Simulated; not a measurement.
The system is TlBi2.

```
Bi Tl
1.0
     5.70866    0.00000    0.00000
    -2.85433    4.94385    0.00000
     0.00000    0.00000    3.39376
Bi Tl
2 1
Cartesian
  0.0000 3.2959 1.6969
  2.8543 1.6479 1.6969
  0.0000 0.0000 0.0000
```

The cell is a database's computed one.

```yaml
Program: an electronic-structure code
Task: relaxation of cell and atoms
Functional: revPBE
Potentials_or_basis: built-in PAW
Cutoff: "420 eV (not typed: the program's choice for these potentials)"
k_mesh: 6 × 6 × 8
Occupations: fermi-dirac, width 0.05 eV
Spin: no spin polarisation
```

At the start: volume 31.93 Å³/atom.

Problem. Where does the relaxation end?

Solution. It ends after 5 steps and the volume is 33.48 Å³/atom (+4.9 %); space group P6/mmm (No. 191, to 0.05 Å).

Step by step:
| step | energy change (eV) | largest force (eV/Å) | volume (Å³) |
| --- | --- | --- | --- |
| 1 | 0.0000 | 0.0000 | 95.78 |
| 2 | -0.0253 | 0.0000 | 100.69 |
| 3 | -0.0256 | 0.0000 | 100.46 |
| 4 | -0.0257 | 0.0000 | 100.43 |
| 5 | -0.0267 | 0.0000 | 100.43 |

Final structure:
```
CELL_PARAMETERS angstrom
5.81062 0.00000 0.00000
-2.90531 5.03214 0.00000
0.00000 0.00000 3.43461
ATOMIC_POSITIONS crystal
Bi 0.33333 0.66667 0.50000
Bi 0.66667 0.33333 0.50000
Tl 0.00000 0.00000 0.00000
```

Caveat: the plane-wave basis is chosen anew once the cell has moved, so the energies of steps on either side of that aren't comparable; the PAW data sets come from PBE, with cores solved anew for the run's functional, which leaves a small shift of forces and pressure.

Run time: the revPBE cell relaxation behind this (3 atoms in its input) took 9.7 s of wall time on 2 threads of Intel Xeon Platinum 8175M (Skylake/Cascade Lake), with a peak memory of 0.46 GiB. Launch command: `dft run input.yaml --threads 2 --pin off --max-ram 5632MiB --backend cpu --events-out ev --progress --plain --runs-dir out`. The host was shared, so the time is rough. The program was a development build.
